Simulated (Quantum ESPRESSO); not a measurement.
# P2Ru (Pnnm) in Quantum ESPRESSO: equation of state

How stiff is P2Ru in PBEsol, and what volume does it want? The cell is scaled to several volumes.

Everything below comes from runs of Quantum ESPRESSO 7.5. Logs are shortened: lines on timing, memory, paths and dates and some standing lists are left out, and cuts for length are marked.

## (1) Starting point

It takes space group Pnnm (No. 58, orthorhombic). The conventional cell has a = 5.117 Å, b = 5.891 Å, c = 2.871 Å, α = 90.00°, β = 90.00°, γ = 90.00°. Around Ru (site symmetry 2/m) lie 6 P at 2.35 to 2.37 Å. P (site symmetry m) is surrounded by 1 P at 2.23 Å and 3 Ru at 2.35 to 2.37 Å.

## (2) Single point, PBEsol, 13.56 Å³/atom

Contents of pw.in:

```
&CONTROL
  calculation = 'scf'
  prefix = 'pwscf'
  outdir = './tmp'
  pseudo_dir = './pseudo'
  tstress = .true.
  disk_io = 'nowf'
/
&SYSTEM
  ibrav = 0
  nat = 6
  ntyp = 2
  ecutwfc = 45
  ecutrho = 360
  nbnd = 36
  occupations = 'smearing'
  smearing = 'fd'
  degauss = 0.00367493
/
&ELECTRONS
  conv_thr = 1.2d-09
  electron_maxstep = 120
  mixing_beta = 0.5
/
ATOMIC_SPECIES
Ru   101.0700 ru_pbesol_v1.2.uspp.F.UPF
P     30.9738 p_pbesol_v1.5.uspp.F.UPF
CELL_PARAMETERS angstrom
   5.0124441597    0.0000000000    0.0000000000
   0.0000000000    5.7712315595    0.0000000000
   0.0000000000    0.0000000000    2.8122937595
ATOMIC_POSITIONS crystal
Ru     0.5000000000    0.5000000000    0.5000000000
Ru     0.0000000000    0.0000000000    0.0000000000
P      0.3383000000    0.8727000000    0.5000000000
P      0.6617000000    0.1273000000    0.5000000000
P      0.8383000000    0.6273000000    0.0000000000
P      0.1617000000    0.3727000000    0.0000000000
K_POINTS automatic
5 5 9 0 0 0
```

Potentials or basis: GBRV 1.5 PBEsol.

Command:

```console
$ OMP_NUM_THREADS=1 mpirun -n 2 pw.x -nk 2 -in pw.in > pw.out
```

pw.out:

```text
This program is part of the open-source Quantum ESPRESSO suite
     for quantum simulation of materials; please cite
         "P. Giannozzi et al., J. Phys.:Condens. Matter 21 395502 (2009);
         "P. Giannozzi et al., J. Phys.:Condens. Matter 29 465901 (2017);
         "P. Giannozzi et al., J. Chem. Phys. 152 154105 (2020);
     in publications or presentations arising from this work. More details at

     Message from routine setup:
     using ibrav=0 with symmetry is DISCOURAGED, use correct ibrav instead

     K-points division:     npool     =       2
     Subspace diagonalization in iterative solution of the eigenvalue problem:
     a serial algorithm will be used

     G-vector sticks info
     --------------------
     sticks:   dense  smooth     PW     G-vecs:    dense   smooth      PW
     Sum        2953    1479    439                63289    22365    3671

     Using Slab Decomposition

     bravais-lattice index     =            0
     lattice parameter (alat)  =       9.4721  a.u.
     unit-cell volume          =     549.0038 (a.u.)^3
     number of atoms/cell      =            6
     number of atomic types    =            2
     number of electrons       =        52.00
     number of Kohn-Sham states=           36
     kinetic-energy cutoff     =      45.0000  Ry
     charge density cutoff     =     360.0000  Ry
     scf convergence threshold =      1.2E-09
     mixing beta               =       0.5000
     number of iterations used =            8  plain     mixing
     Exchange-correlation= SLA  PW   PSX  PSC
                           (   1   4  10   8   0   0   0)

     celldm(1)=   9.472147  celldm(2)=   0.000000  celldm(3)=   0.000000
     celldm(4)=   0.000000  celldm(5)=   0.000000  celldm(6)=   0.000000

     crystal axes: (cart. coord. in units of alat)
               a(1) = (   1.000000   0.000000   0.000000 )
               a(2) = (   0.000000   1.151381   0.000000 )
               a(3) = (   0.000000   0.000000   0.561062 )

     reciprocal axes: (cart. coord. in units 2 pi/alat)
               b(1) = (  1.000000  0.000000  0.000000 )
               b(2) = (  0.000000  0.868522  0.000000 )
               b(3) = (  0.000000  0.000000  1.782333 )

     PseudoPot. # 1 for Ru read from file:
     ru_pbesol_v1.2.uspp.F.UPF
     Pseudo is Ultrasoft + core correction, Zval = 16.0
     Generated by new atomic code, or converted to UPF format
     Using radial grid of  967 points,  6 beta functions with:
                l(1) =   0
                l(2) =   0
                l(3) =   1
                l(4) =   1
                l(5) =   2
                l(6) =   2
     Q(r) pseudized with  8 coefficients,  rinner =    1.300   1.300   1.300
                                                       1.300   1.300

     PseudoPot. # 2 for P  read from file:
     p_pbesol_v1.5.uspp.F.UPF
     Pseudo is Ultrasoft + core correction, Zval =  5.0
     Generated by new atomic code, or converted to UPF format
     Using radial grid of  903 points,  6 beta functions with:
                l(1) =   0
                l(2) =   0
                l(3) =   1
                l(4) =   1
                l(5) =   2
                l(6) =   2
     Q(r) pseudized with  8 coefficients,  rinner =    1.300   1.300   1.300
                                                       1.300   1.300

     atomic species   valence    mass     pseudopotential
     Ru               16.00   101.07000     Ru( 1.00)
     P                 5.00    30.97380     P ( 1.00)

      8 Sym. Ops., with inversion, found ( 4 have fractional translation)

   Cartesian axes

     site n.     atom                  positions (alat units)
         1        Ru     tau(   1) = (   0.5000000   0.5756904   0.2805312  )
         2        Ru     tau(   2) = (   0.0000000   0.0000000   0.0000000  )
         3        P      tau(   3) = (   0.3383000   1.0048100   0.2805312  )
         4        P      tau(   4) = (   0.6617000   0.1465708   0.2805312  )
         5        P      tau(   5) = (   0.8383000   0.7222611   0.0000000  )
         6        P      tau(   6) = (   0.1617000   0.4291196   0.0000000  )

     number of k points=    45  Fermi-Dirac smearing, width (Ry)=  0.0037
                       cart. coord. in units 2pi/alat
        k(    1) = (   0.0000000   0.0000000   0.0000000), wk =   0.0088889
        k(    2) = (   0.0000000   0.0000000   0.1980370), wk =   0.0177778
        k(    3) = (   0.0000000   0.0000000   0.3960740), wk =   0.0177778
        k(    4) = (   0.0000000   0.0000000   0.5941110), wk =   0.0177778
        k(    5) = (   0.0000000   0.0000000   0.7921480), wk =   0.0177778
        k(    6) = (   0.0000000   0.1737045   0.0000000), wk =   0.0177778
[... 37 lines left out ...]
        k(   44) = (   0.4000000   0.3474090   0.5941110), wk =   0.0711111
        k(   45) = (   0.4000000   0.3474090   0.7921480), wk =   0.0711111

     Dense  grid:    63289 G-vectors     FFT dimensions: (  60,  72,  36)

     Smooth grid:    22365 G-vectors     FFT dimensions: (  48,  48,  24)

     Initial potential from superposition of free atoms

     starting charge      49.9993, renormalised to      52.0000

     negative rho (up, down):  1.390E-01 0.000E+00
     Starting wfcs are   42 randomized atomic wfcs

     Self-consistent Calculation

     iteration #  1     ecut=    45.00 Ry     beta= 0.50
     Davidson diagonalization with overlap
     ethr =  1.00E-02,  avg # of iterations =  5.4

     negative rho (up, down):  1.412E-01 0.000E+00

     total energy              =    -449.54490140 Ry
     estimated scf accuracy    <       2.59296323 Ry

     iteration #  2     ecut=    45.00 Ry     beta= 0.50
     Davidson diagonalization with overlap
     ethr =  4.99E-03,  avg # of iterations =  2.0

     negative rho (up, down):  1.397E-01 0.000E+00

     total energy              =    -449.91109473 Ry
     estimated scf accuracy    <       5.27136454 Ry

     iteration #  3     ecut=    45.00 Ry     beta= 0.50
     Davidson diagonalization with overlap
     ethr =  4.99E-03,  avg # of iterations =  2.1

     negative rho (up, down):  1.405E-01 0.000E+00

     total energy              =    -450.69950084 Ry
     estimated scf accuracy    <       0.03554507 Ry

     iteration #  4     ecut=    45.00 Ry     beta= 0.50
     Davidson diagonalization with overlap
     ethr =  6.84E-05,  avg # of iterations =  4.1

     negative rho (up, down):  1.410E-01 0.000E+00

     total energy              =    -450.70560805 Ry
     estimated scf accuracy    <       0.00321177 Ry

     iteration #  5     ecut=    45.00 Ry     beta= 0.50
     Davidson diagonalization with overlap
     ethr =  6.18E-06,  avg # of iterations =  5.9

     negative rho (up, down):  1.412E-01 0.000E+00

     total energy              =    -450.70612436 Ry
     estimated scf accuracy    <       0.00028412 Ry
[... 10 lines left out ...]
     iteration #  7     ecut=    45.00 Ry     beta= 0.50
     Davidson diagonalization with overlap
     ethr =  4.12E-08,  avg # of iterations =  4.9

     negative rho (up, down):  1.411E-01 0.000E+00

     total energy              =    -450.70626375 Ry
     estimated scf accuracy    <       0.00000657 Ry

     iteration #  8     ecut=    45.00 Ry     beta= 0.50
     Davidson diagonalization with overlap
     ethr =  1.26E-08,  avg # of iterations =  2.1

     negative rho (up, down):  1.411E-01 0.000E+00

     total energy              =    -450.70626525 Ry
     estimated scf accuracy    <       0.00000038 Ry

     iteration #  9     ecut=    45.00 Ry     beta= 0.50
     Davidson diagonalization with overlap
     ethr =  7.34E-10,  avg # of iterations =  6.0

     negative rho (up, down):  1.411E-01 0.000E+00

     total energy              =    -450.70626569 Ry
     estimated scf accuracy    <          3.6E-09 Ry

     iteration # 10     ecut=    45.00 Ry     beta= 0.50
     Davidson diagonalization with overlap
     ethr =  6.94E-12,  avg # of iterations =  9.1

     negative rho (up, down):  1.411E-01 0.000E+00

     End of self-consistent calculation

          k = 0.0000 0.0000 0.0000 (  2793 PWs)   bands (ev):

   -57.2923 -57.2915 -27.5176 -27.5122 -27.2976 -27.2960 -27.1956 -27.1860
     0.4816   2.5111   5.1119   5.7710   7.9551   9.1625   9.6859  10.6270
    11.1044  11.8597  11.9075  12.5209  12.7893  12.8768  13.6787  14.1191
    14.4168  14.7212  16.7425  18.3849  18.8553  19.1754  20.0286  20.8830
    22.0461  22.4007  22.6959  22.8631

          k = 0.0000 0.0000 0.1980 (  2791 PWs)   bands (ev):

   -57.2881 -57.2874 -27.5114 -27.5063 -27.3435 -27.3421 -27.1908 -27.1818
     0.6976   2.6962   5.2275   5.8313   8.1748   9.4438   9.9644  10.6307
    10.7688  11.6074  11.7488  12.4715  13.0981  13.1500  13.6410  13.9201
    14.0030  14.4981  15.9811  17.3297  18.7867  19.2032  20.3790  21.0987
    21.3469  21.5749  22.3684  24.3384

          k = 0.0000 0.0000 0.3961 (  2811 PWs)   bands (ev):

   -57.2776 -57.2770 -27.4956 -27.4915 -27.4588 -27.4577 -27.1784 -27.1710
     1.3271   3.2190   5.5367   5.9741   8.7660   9.8598  10.1715  10.5090
    10.9232  11.1444  11.2835  12.0339  12.7986  13.5146  13.5455  13.5897
    13.7788  14.1261  15.5118  16.0665  18.5413  18.5731  19.5726  20.7142
    21.0983  22.0052  22.3545  22.8215

          k = 0.0000 0.0000 0.5941 (  2798 PWs)   bands (ev):

   -57.2656 -57.2652 -27.5879 -27.5873 -27.4774 -27.4747 -27.1639 -27.1591
     2.3087   3.9290   5.9089   6.1121   9.0949   9.3693   9.6255  10.1364
    10.7263  11.3420  11.3819  12.0589  12.3480  13.2274  13.3634  13.8262
    13.9887  14.0910  15.7501  15.8606  17.9665  18.1354  18.6651  20.7610
    20.8237  20.8277  20.9916  22.8223

          k = 0.0000 0.0000 0.7921 (  2810 PWs)   bands (ev):

   -57.2576 -57.2575 -27.6711 -27.6709 -27.4651 -27.4642 -27.1538 -27.1521
     3.4764   4.2550   6.1430   6.1824   8.1127   8.7440   9.4519  10.0551
    10.5655  11.2489  12.1084  12.1519  12.5185  12.6773  13.7843  13.8954
    13.9032  14.0991  16.1678  16.2327  17.9628  18.3856  18.8758  19.0264
    19.8674  20.1567  20.5514  21.3404

          k = 0.0000 0.1737 0.0000 (  2815 PWs)   bands (ev):

   -57.2922 -57.2916 -27.5170 -27.5126 -27.2974 -27.2962 -27.1948 -27.1870
     0.6415   2.2875   5.0970   5.7094   7.9891   9.5495   9.5652   9.8662
    10.9266  12.3136  12.3344  12.8088  12.8782  13.0176  13.7097  14.1099
    14.3784  14.5861  17.0606  18.4151  18.6678  18.9363  19.5714  19.9221
    22.1352  22.4993  22.9450  23.1801
[... 283 lines left out ...]
   -57.2878 -57.2877 -27.5096 -27.5091 -27.3429 -27.3427 -27.1868 -27.1859
     1.9905   2.3049   4.0938   4.3145   8.8447   9.0489  10.5606  11.1395
    11.3509  11.4408  12.0293  12.4145  12.6977  13.1726  14.2558  14.3048
    14.6624  14.8782  17.6302  17.9938  18.3211  18.4355  19.0719  19.3848
    21.1785  21.5431  22.8881  23.4604

          k = 0.4000 0.3474 0.3961 (  2803 PWs)   bands (ev):

   -57.2773 -57.2773 -27.4942 -27.4938 -27.4582 -27.4581 -27.1751 -27.1744
     2.4683   2.7307   4.7218   4.8946   9.3157   9.5345  10.0020  10.2004
    11.4672  11.5903  11.7936  12.1297  12.7408  12.9064  13.8973  14.0373
    14.4867  14.5970  16.5915  16.9266  17.9489  18.3564  18.5079  19.0116
    21.1396  21.3528  22.7484  23.0737

          k = 0.4000 0.3474 0.5941 (  2789 PWs)   bands (ev):

   -57.2654 -57.2653 -27.5876 -27.5875 -27.4765 -27.4763 -27.1618 -27.1614
     3.1436   3.3235   5.6484   5.7763   9.0502   9.1464   9.7964  10.0514
    10.9558  11.1838  11.4301  11.7953  12.6958  13.0867  13.3260  13.5363
    14.3694  14.4492  16.2596  16.4618  18.0246  18.1674  19.1037  19.5513
    20.7988  21.1831  22.2180  22.5694

          k = 0.4000 0.3474 0.7921 (  2792 PWs)   bands (ev):

   -57.2576 -57.2576 -27.6709 -27.6709 -27.4649 -27.4648 -27.1531 -27.1529
     3.7388   3.8066   6.5683   6.7210   8.3569   8.4449   9.4507   9.6333
    10.5434  10.7267  11.2346  11.5613  12.6533  12.9636  13.2534  13.3657
    14.5716  14.6213  16.6485  16.7642  17.9205  17.9394  19.5130  20.0523
    20.5653  21.4897  21.6930  21.9335

     the Fermi energy is    15.2384 ev

!    total energy              =    -450.70626570 Ry
     estimated scf accuracy    <          2.1E-10 Ry
     smearing contrib. (-TS)   =      -0.00000496 Ry
     internal energy E=F+TS    =    -450.70626075 Ry

     The total energy is F=E-TS. E is the sum of the following terms:
     one-electron contribution =    -150.09893101 Ry
     hartree contribution      =     105.15492106 Ry
     xc contribution           =     -75.86626941 Ry
     ewald contribution        =    -329.89598138 Ry

     convergence has been achieved in  10 iterations

     Computing stress (Cartesian axis) and pressure

     negative rho (up, down):  1.411E-01 0.000E+00
          total   stress  (Ry/bohr**3)                   (kbar)     P=      123.06
   0.00093447   0.00000000   0.00000000          137.47        0.00        0.00
   0.00000000   0.00086478   0.00000000            0.00      127.21        0.00
   0.00000000   0.00000000   0.00071044            0.00        0.00      104.51

=------------------------------------------------------------------------------=
   JOB DONE.
=------------------------------------------------------------------------------=
```

Run time: 81 s. Hardware: 2 MPI ranks of AMD EPYC 7R43 (Zen 3), shared host; peak memory 0.42 GiB.

What came out:

```
Free energy            : -6132.1711 eV
Pressure               : 12.3 GPa
Band gap on the k mesh : 0.63 eV, indirect (least direct gap 1.07 eV)
```

Caveat: an odd mesh through Γ misses points on the zone boundary, where band edges often lie.

## (3) Single point, PBEsol, 13.85 Å³/atom

pw.in: that of step 2 with these lines changed.

```diff
@@ -28,5 +28,5 @@
 CELL_PARAMETERS angstrom
-   5.0124441597    0.0000000000    0.0000000000
-   0.0000000000    5.7712315595    0.0000000000
-   0.0000000000    0.0000000000    2.8122937595
+   5.0477442253    0.0000000000    0.0000000000
+   0.0000000000    5.8118753744    0.0000000000
+   0.0000000000    0.0000000000    2.8320992977
 ATOMIC_POSITIONS crystal
```

Potentials or basis: GBRV 1.5 PBEsol.

Command:

```console
$ OMP_NUM_THREADS=1 mpirun -n 2 pw.x -nk 2 -in pw.in > pw.out
```

It took 82 s on 2 MPI ranks of AMD EPYC 7R43 (Zen 3), shared host; peak memory 0.4 GiB.

The run converged. Its results:

```yaml
Free_energy: -6132.2747 eV
Pressure: 6.9 GPa
Band_gap_on_the_k_mesh: 0.64 eV, indirect (least direct gap 1.05 eV)
```

Caveat: an odd mesh through Γ misses points on the zone boundary, where band edges often lie.

## (4) Single point, PBEsol, 14.14 Å³/atom

pw.in: that of step 3 with these lines changed.

```diff
@@ -28,5 +28,5 @@
 CELL_PARAMETERS angstrom
-   5.0477442253    0.0000000000    0.0000000000
-   0.0000000000    5.8118753744    0.0000000000
-   0.0000000000    0.0000000000    2.8320992977
+   5.0825573545    0.0000000000    0.0000000000
+   0.0000000000    5.8519585401    0.0000000000
+   0.0000000000    0.0000000000    2.8516316342
 ATOMIC_POSITIONS crystal
```

Command:

```console
$ OMP_NUM_THREADS=1 mpirun -n 2 pw.x -nk 2 -in pw.in > pw.out
```

Wall time 75 s (2 MPI ranks of AMD EPYC 7R43 (Zen 3), shared host); peak memory 0.4 GiB.

The run converged. Its results:

- Free energy: -6132.3229 eV
- Pressure: 2.0 GPa
- Band gap on the k mesh: 0.65 eV, indirect (least direct gap 1.02 eV)

Caveat: an odd mesh through Γ misses points on the zone boundary, where band edges often lie.

(Continued in part 2 of 2.)
